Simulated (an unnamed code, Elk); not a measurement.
## CaO: computed DOS

```yaml
crystal:
  lattice:
    - [0.00000, 2.44900, 2.44900]
    - [2.44900, 0.00000, 2.44900]
    - [2.44900, 2.44900, 0.00000]
  atoms:
    - { symbol: Ca, position: [0.00000, 0.00000, 0.00000] }
    - { symbol: O, position: [0.50000, 0.50000, 0.50000] }
```

Conventional cell: a = 4.898 Å, b = 4.898 Å, c = 4.898 Å, α = 90.00°, β = 90.00°, γ = 90.00°. Around Ca (atom 1) lie 6 O at 2.45 Å. O (atom 2) has 6 Ca at 2.45 Å as nearest neighbours.

The cell comes from COD entry 9006719, which wasn't checked; take it as a given geometry. It was measured hot, at 1427 K.

All numbers below come from Elk 11.2.3 with local patches, DFT, PBE, all-electron APW+lo, Dirac cores, scalar-relativistic bands.

The runs use a Γ-centred 10×10×10 k mesh, Fermi–Dirac smearing of 0.0272 eV, R·Kmax = 8 on the mean sphere radius, lmax = 10, no spin polarisation; local orbitals for empty d or f shells were added to the species files; the unnamed code's LAPW agrees with Elk's plain run of this crystal within 0.15 eV in the gap (where the two part, Elk's levels and gaps are left out).

States per eV and cell, averaged over 0.4 eV, from -2.5 to 6.9 eV, with energies (bin centres) from the valence-band top; empty bins are left out. The partial columns, the largest 5 alone, are parts inside the muffin-tin spheres by angular momentum, or the part between the spheres (interstitial), summed over atoms of an element.

```csv
E (eV),total,O p,interstitial,Ca d,Ca p,Ca s
-2.4,0.27,0.15,0.10,0.01,0.00,0.01
-2.0,1.45,0.82,0.49,0.06,0.02,0.06
-1.7,2.22,1.31,0.71,0.07,0.06,0.07
-1.3,2.65,1.70,0.71,0.12,0.07,0.02
-0.9,5.36,3.64,1.29,0.29,0.11,0.01
-0.5,2.97,2.11,0.67,0.11,0.06,0.00
-0.1,0.62,0.46,0.13,0.01,0.01,0.00
0.3,0.01,0.01,0.00,0.00,0.00,0.00
3.7,0.05,0.00,0.02,0.02,0.00,0.00
4.1,0.21,0.01,0.10,0.10,0.00,0.00
4.5,0.38,0.02,0.17,0.18,0.00,0.00
4.9,0.58,0.03,0.26,0.26,0.00,0.01
5.3,0.85,0.06,0.37,0.37,0.01,0.02
5.7,1.27,0.10,0.51,0.59,0.01,0.02
6.1,1.51,0.15,0.58,0.70,0.02,0.02
6.4,1.35,0.16,0.50,0.60,0.02,0.03
6.8,2.02,0.22,0.73,0.91,0.04,0.05
```

Problem. Which of the resolved shells contributes most in the top eV of the valence band?

Solution. O p, with 69 % of all states there; Ca d follows with 5 %.

Wall-clock times with 2 atoms in the input: unnamed code, 3.4 s on one thread (processor not recorded). The times give a sense of scale. Some hosts were shared, and the unnamed code was a development build.
